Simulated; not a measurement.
BaAg2S2: levels along high-symmetry lines

```
Ba Ag S
1.0
     4.38600    0.00000    0.00000
    -2.19300    3.79839    0.00000
     0.00000    0.00000    7.19400
Ba Ag S
1 2 2
Direct
  0.00000 0.00000 0.00000
  0.33333 0.66667 0.62250
  0.66667 0.33333 0.37750
  0.33333 0.66667 0.25290
  0.66667 0.33333 0.74710
```

Atom numbers follow the list: Ba1, Ag2, Ag3, S4, S5.

Conventional cell: a = 4.386 Å, b = 4.386 Å, c = 7.194 Å, α = 90.00°, β = 90.00°, γ = 120.00°. Ba (atom 1) has 6 S at 3.12 Å as nearest neighbours. Ag (atom 2) has 4 S at 2.66 to 2.69 Å as nearest neighbours. Around S (atom 4) lie 4 Ag at 2.66 to 2.69 Å.

The cell is COD entry 1509711, as deposited and not checked against the literature; nothing was relaxed.

No spin–orbit coupling, which matters for the heavy atoms here.

Theory: DFT, PBE, all-electron LAPW, scalar-relativistic.

Settings: a Γ-centred 6×6×3 k mesh, Fermi–Dirac smearing of 0.02 eV, basis error target 1 meV/atom, no spin polarisation.

Points in fractions of the reciprocal vectors of this cell: Γ (0, 0, 0), M (0.5, 0, 0), K (0.333, 0.333, 0), A (0, 0, 0.5), L (0.5, 0, 0.5), H (0.333, 0.333, 0.5). The path joins them by straight lines in the order Γ–M–K–Γ–A–L–H–A–L; legs that retrace an earlier one aren't tabulated. Energies are in eV from the top of the valence band.

Problem. List the levels at H between -20 and 6 eV.

Solution. -12.71 (×2), -11.97, -11.13 (×2), -4.06, -4.00 (×2), -3.72 (×2), -3.57, -3.46, -2.78 (×2), -2.77, -2.59 (×2), -2.34, -1.21 (×2), -0.82, 3.74 (×2), 4.55 (×2), 4.69, 5.14.

Problem. List the levels at A between -20 and 6 eV.

Solution. -13.09, -11.89, -11.75 (×2), -10.74, -4.56, -4.38 (×2), -3.96 (×2), -3.45, -3.32 (×2), -2.87, -2.62 (×2), -0.64, -0.63 (×2), -0.32 (×2), 2.18, 2.47, 3.90, 3.97 (×2), 4.69, 5.65 (×2).

Problem. List the levels at L between -20 and 6 eV.

Solution. -13.04, -12.02, -11.89, -11.88, -10.75, -4.61, -3.92, -3.84, -3.68, -3.59, -3.58, -3.55, -3.13, -2.86, -2.71, -2.57, -2.21, -1.87, -1.82, -0.60, -0.31, 2.50, 3.24, 3.87, 4.80, 5.60, 5.82.

Problem. What is the band gap?

Solution. 0.97 eV, direct at Γ.

Cost: the run behind this (5 atoms in its input) needed 17 s (wall time) on 2 threads (processor not recorded). The program was a development build.
